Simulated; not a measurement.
**CaAlF5, one structure, two calculations**

Cell: a Materials Project structure (computed, not necessarily an observed phase), taken as it stands.

```
CELL_PARAMETERS angstrom
4.36494 -3.15336 0.00000
4.36494 3.15336 0.00000
-3.08330 0.00000 6.63853
ATOMIC_POSITIONS crystal
Ca 0.54507 0.45493 0.75000
Ca 0.45493 0.54507 0.25000
Al 0.00000 0.00000 0.00000
Al 0.00000 0.00000 0.50000
F 0.20419 0.23948 0.11364
F 0.76052 0.79581 0.38636
F 0.79581 0.76052 0.88636
F 0.23948 0.20419 0.61364
F 0.05943 0.94057 0.25000
F 0.94057 0.05943 0.75000
F 0.27190 0.70500 0.52775
F 0.29500 0.72810 0.97225
F 0.72810 0.29500 0.47225
F 0.70500 0.27190 0.02775
```

Sites (sets of like atoms) are named by element and the number of their first atom in this list.

First run. The numbers come from a DFT calculation (PBE, plane waves and PAW, scalar-relativistic, 420 eV cutoff, Γ-centred 4×4×3 k-points, Fermi–Dirac smearing 0.02 eV).

```csv
site,atom,V_zz (10²¹ V/m²),η
Ca,1,-2.05,0.78
Al,3,2.41,0.86
F5,5,8.28,0.08
F9,9,9.96,0.54
F11,11,6.61,0.75
```

Second run. The same atoms and settings, except that the cutoff is 300 eV.

Task: What does the second run give?

Result: 

```
site  atom   V_zz     η  change of V_zz
  Ca     1  -1.98  0.76           +0.07
  Al     3   2.45  0.86           +0.04
  F5     5   7.68  0.09           -0.60
  F9     9   9.26  0.55           -0.70
 F11    11   6.13  0.77           -0.48
```

The largest change of V_zz is on F9, from 9.96 to 9.26. In per cent, |V_zz| changes by -4 on Ca, +2 on Al, -7 on F (all sites that start above 0.5).

For the first run: The largest force is 0.3 eV/Å, so the atoms aren't at the calculated equilibrium and relaxing them would move these values.

Run times: of two timed runs behind this (inputs of 14 atoms), the shorter took 7.7 s of wall time and the longer 9.5 s, on one thread of Intel Xeon 6975P-C (Granite Rapids). Launch command: `dft run input.yaml --threads 1 --pin off --max-ram 2560MiB --backend cpu --events-out ev --progress --plain --runs-dir out`. The hosts were shared, so the times are rough. The program was a development build.
